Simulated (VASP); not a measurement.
Set up this calculation in VASP 6.6.1, as the native input.

* Task: single point
* Functional: PBEsol
* Potentials or basis: VASP PAW PBE potentials, release 64 (Cd, Te)
* Cutoff: 520 eV
* k mesh: 9 × 9 × 4
* Occupations: gaussian, width 0.05 eV
* Spin: no spin polarisation
* Dipole correction: no
* Further INCAR settings: ALGO = Normal; EDIFF = 1e-06; NBANDS = 26

The structure of CdTe lies in POSCAR:

```
CdTe
1.0
    4.4701000000      0.0000000000      0.0000000000
   -2.2350500000      3.8712201575      0.0000000000
    0.0000000000      0.0000000000      7.2185000000
Cd Te
2 2
Direct
    0.3333333333      0.6666666667      0.0002829620
    0.6666666667      0.3333333333      0.5002829620
    0.3333333333      0.6666666667      0.3747170380
    0.6666666667      0.3333333333      0.8747170380
```

Measurements of this composition are mostly on another form, of space group No. 216.

One way to write it, as run:

INCAR

```
PREC = Accurate ; ENCUT = 520
EDIFF = 1E-6 ; ISMEAR = 0
SIGMA = 0.05 ; LREAL = False
LASPH = True ; NELM = 100
ALGO = Normal ; ISIF = 2
LWAVE = False ; LCHARG = False
GGA = PS ; NBANDS = 26
```

KPOINTS

```
regular mesh
0
Gamma
  9 9 4
```

Potentials or basis: VASP PAW PBE potentials, release 64 (Cd, Te).

Run with:

```bash
$ cat potpaw_PBE.64/Cd/POTCAR potpaw_PBE.64/Te/POTCAR > POTCAR
$ mpirun -np 1 vasp_std > vasp.out
```

It gave:

| Item | Value |
| --- | --- |
| Pressure | 4.9 GPa |
| Largest force | 0.156 eV/Å |
| Band gap on the k mesh | 1.00 eV, direct |

Caveat: the PAW data sets were made with another functional, which shifts forces and pressure a little; spin-orbit coupling is left out, which moves the levels of the heavy elements.

It took 2.5 min on 1 thread of Intel(R) Xeon(R) Platinum 8375C CPU @ 2.90GHz (Ice Lake), on a shared host, peak memory 0.31 GiB.
